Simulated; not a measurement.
VSe2:

```
Se V
1.0
     3.35500    0.00000    0.00000
    -1.67750    2.90552    0.00000
     0.00000    0.00000    6.13400
Se V
2 1
Direct
  0.66667 0.33333 0.75000
  0.33333 0.66667 0.25000
  0.00000 0.00000 0.00000
```

```yaml
Program: an electronic-structure code
Task: relaxation of cell and atoms
Functional: BLYP
Dispersion: D4
Potentials_or_basis: built-in PAW
Cutoff: "420 eV (not typed: the program's choice for these potentials)"
k_mesh: 9 × 9 × 5
Occupations: fermi-dirac, width 0.05 eV
Spin: collinear spin, ferromagnetic start
Starting_moments: "[0.0, 0.0, 2.0] μB"
```

At the start: volume 19.93 Å³/atom.

Task: Where does the relaxation end?

Result: It ends after 6 steps and the volume is 19.89 Å³/atom (-0.2 %); space group P-3m1 (No. 164, to 0.05 Å); moment 0.73 μB per cell.

The path:
| step | energy change (eV) | largest force (eV/Å) | volume (Å³) |
| --- | --- | --- | --- |
| 1 | 0.0000 | 0.5342 | 59.79 |
| 2 | -0.0257 | 0.0108 | 59.47 |
| 3 | -0.0266 | 0.0194 | 59.60 |
| 4 | -0.0269 | 0.0049 | 59.69 |
| 5 | -0.0269 | 0.0007 | 59.68 |
| 6 | -0.0269 | 0.0007 | 59.68 |

Final structure:
```yaml
crystal:
  lattice:
    - [3.38859, 0.00000, 0.00000]
    - [-1.69430, 2.93461, 0.00000]
    - [0.00000, 0.00000, 6.00112]
  atoms:
    - { symbol: Se, position: [0.66667, 0.33333, 0.74101] }
    - { symbol: Se, position: [0.33333, 0.66667, 0.25899] }
    - { symbol: V, position: [0.00000, 0.00000, 0.00000] }
```

Caveat: the plane-wave basis is chosen anew once the cell has moved, so the energies of steps on either side of that aren't comparable; the PAW data sets come from PBE, with cores solved anew for the run's functional, which leaves a small shift of forces and pressure.

Time and hardware: the BLYP+D4 cell relaxation behind this (3 atoms in its input) took 23 s on 2 threads of Intel Xeon 6975P-C (Granite Rapids), with a peak memory of 0.55 GiB. The command was `dft run input.yaml --threads 2 --pin off --max-ram 5632MiB --backend cpu --events-out ev --progress --plain --runs-dir out`. The host was shared, and the program was a development build.
